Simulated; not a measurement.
## CdCu2GeSe4: the relaxed cell by functional

The starting cell is an entry of the Crystallography Open Database (2002):

```yaml
crystal:
  lattice:
    - [-2.87410, 2.87410, 5.52665]
    - [2.87410, -2.87410, 5.52665]
    - [2.87410, 2.87410, -5.52665]
  atoms:
    - { symbol: Cd, position: [0.00000, 0.00000, 0.00000] }
    - { symbol: Cu, position: [0.25000, 0.75000, 0.50000] }
    - { symbol: Cu, position: [0.75000, 0.25000, 0.50000] }
    - { symbol: Ge, position: [0.50000, 0.50000, 0.00000] }
    - { symbol: Se, position: [0.40420, 0.40420, 0.54100] }
    - { symbol: Se, position: [0.59580, 0.13680, 0.00000] }
    - { symbol: Se, position: [0.86320, 0.86320, 0.45900] }
    - { symbol: Se, position: [0.13680, 0.59580, 0.00000] }
```

Atoms and cell were relaxed at zero pressure with plane-wave PAW DFT (one set of PAW datasets, made under PBE, for all functionals; 420 eV, r2SCAN 500 eV; 7×7×7 Γ-centred mesh, fermi-dirac occupations of width 0.100 eV; no spin polarisation, no spin-orbit coupling, no dispersion correction), keeping the symmetry (I-42m, No. 121).

Four functionals were used, LDA, PBEsol, PBE and r2SCAN. Their relaxed conventional cells, unnamed:

```
run  a (Å)   c (Å)  volume (Å³/atom)
  A  5.775  11.080             23.09
  B  5.839  11.231             23.93
  C  5.661  10.926             21.89
  D  5.729  11.029             22.62
```

**Question.** Which run is LDA's and which PBE's?

**Answer.** C is LDA, which overbinds and gives the smallest cell, and B is PBE, as a rule the largest. Of the two between, D is PBEsol and A is r2SCAN, an order that varies from crystal to crystal. Formation energies in eV an atom: LDA -0.306, PBEsol -0.315, PBE -0.342, r2SCAN -0.417.

Caveats: each relaxation keeps the start's symmetry, so a distorted cell may lie lower; computed cells are at 0 K with fixed nuclei; formation energies are at zero smearing against the elements' usual phases under the same functional, gases as free molecules, uncorrected.

Time and hardware: 5 timed runs behind this (inputs of 8 atoms) took 1.7 to 2.9 min of wall time each (median 2.3 min), on 2 threads of Intel Xeon Platinum 8488C (Sapphire Rapids). Launch command: `dft run input.yaml --threads 2 --pin off --max-ram 5632MiB --backend cpu --events-out ev --progress --plain --runs-dir out`. The hosts were shared, so the times are rough. The program was a development build.
